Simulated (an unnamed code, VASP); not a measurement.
## Two plane-wave programs on HCl

The input INCAR:

```
SYSTEM = HCl
  PREC = Accurate
  ENCUT = 520
  EDIFF = 1E-7
  ISMEAR = -1
  SIGMA = 0.05
  LREAL = .False.
  LASPH = .True.
  NELM = 100
  ALGO = Normal
  ISIF = 2
  LWAVE = .False.
  LCHARG = .False.
  GGA = PE
  NBANDS = 11
```

Contents of KPOINTS:

```
regular mesh
0
Gamma
  9 9 9
  0 0 0
```

The input POSCAR:

```
HCl
1.0
    0.0000000000      2.6388469195      2.8164141889
    2.4810093468      0.0000000000      2.8164141889
    2.4810093468      2.6388469195      0.0000000000
Cl H
1 1
Direct
    0.5000000000      0.5000000000      0.5000000000
    0.0000000000      0.0000000000      0.0000000000
```

input.yaml

```yaml
crystal:
  lattice:
    - [0.0, 2.6388469195, 2.8164141889]
    - [2.4810093468, 0.0, 2.8164141889]
    - [2.4810093468, 2.6388469195, 0.0]
  atoms:
    - { symbol: Cl, position: [0.5, 0.5, 0.5] }
    - { symbol: H, position: [0.0, 0.0, 0.0] }
hamiltonian:
  xc: pbe
  pseudopotentials: { kind: paw }
kpoints:
  mp_grid: { grid: [9, 9, 9] }
scf:
  occupations: { method: fermi_dirac, width: 0.05 }
output:
  forces: true
  stress: true
  eigenvalues: true
```

Change from the starting cell: volume scaled by 0.96.

Alike in both runs: task single point; functional PBE; k mesh 9 × 9 × 9; occupations fermi-dirac, width 0.05 eV; no spin polarisation.

|  | VASP | unnamed code |
| --- | --- | --- |
| version | VASP 6.6.1 | unnamed code |
| potentials or method | VASP PAW PBE potentials, release 64 (Cl, H) | unnamed-code PAW |
| plane-wave cutoff (eV) | 520 | 420 |
| valence electrons in the cell | 8 | 8 |

|  | VASP | unnamed code | unnamed code less VASP |
| --- | --- | --- | --- |
| gap on the k mesh at the Fermi level (eV) | none | none | - |
| pressure (GPa) | -9.3 | -9.3 | +0.08 |
| largest component of the traceless stress (GPa) | 5.58 | 5.56 | -0.019 |

A gap of «none» marks a metal or a gap that the smearing closes.

Time and hardware:

- unnamed code: 1.4 s of wall time on 2 threads of an Arm Neoverse V1, started by `dft run input.yaml --threads 2 --pin off --max-ram 5120MiB --backend cpu --events-out ev --progress --plain --runs-dir out`.

Each run was timed once on a host shared with other jobs, which can slow it. A run may also have computed things that aren't shown. The unnamed code was a development build.
